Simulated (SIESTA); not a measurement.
Crystal: MgSe.

```
Se Mg
1.0
     0.00000    2.72550    2.72550
     2.72550    0.00000    2.72550
     2.72550    2.72550    0.00000
Se Mg
1 1
Cartesian
  2.7255 2.7255 2.7255
  0.0000 0.0000 0.0000
```

| Property | Result |
| --- | --- |
| Program | SIESTA 5.4.2 |
| Task | relaxation of cell and atoms |
| Functional | RPBE |
| Potentials or basis | PseudoDojo 0.4 standard (PBE files, fully relativistic) |
| Basis | DZP (energy shift 0.002 Ry) |
| Grid cutoff | 1200 Ry |
| Energy shift | 0.002 Ry |
| k mesh | 6 × 6 × 6 |
| Occupations | fermi-dirac, width 0.05 eV |
| Spin | non-collinear spin, ferromagnetic start, spin-orbit coupling |
| Starting moments | [[0.289, 0.289, 0.289], [0.0, 0.0, 0.0]] μB |

At the start: pressure 6.3 GPa; volume 20.25 Å³/atom.

Question: How do energy, volume and symmetry change on relaxing?

Answer: Over 4 steps the energy falls by 38.2 meV/atom and the volume is 22.32 Å³/atom (+10.3 %); space group Fm-3m (No. 225, to 0.05 Å); moment 0.00 μB per cell.

The path:
```
step  energy change (eV)  largest force (eV/Å)  pressure (GPa)  volume (Å³)
   1              0.0000                0.0000            6.35        40.49
   2             -0.0250                0.0000            5.10        41.19
   3             -0.0764                0.0000            0.22        44.48
   4             -0.0765                0.0000            0.01        44.65
```

Final structure:
```
Se Mg
1.0
     0.00018    2.81576    2.81576
     2.81576    0.00018    2.81576
     2.81576    2.81576    0.00018
Se Mg
1 1
Cartesian
  2.8159 2.8159 2.8159
  0.0000 0.0000 0.0000
```

Caveat: semicore shells carry a single zeta, which can move pressures by several GPa and volumes by a few percent; the potentials were made for another functional, which shifts forces and pressure; the volume moved by +10 % from the deposited cell, more than functionals usually miss; the basis of atomic orbitals isn't converged, which shifts pressures, moduli and gaps.

The RPBE cell relaxation with spin-orbit coupling behind this (2 atoms in its input) took 5.5 min on one thread of Arm Neoverse V2. The host was shared with other jobs.
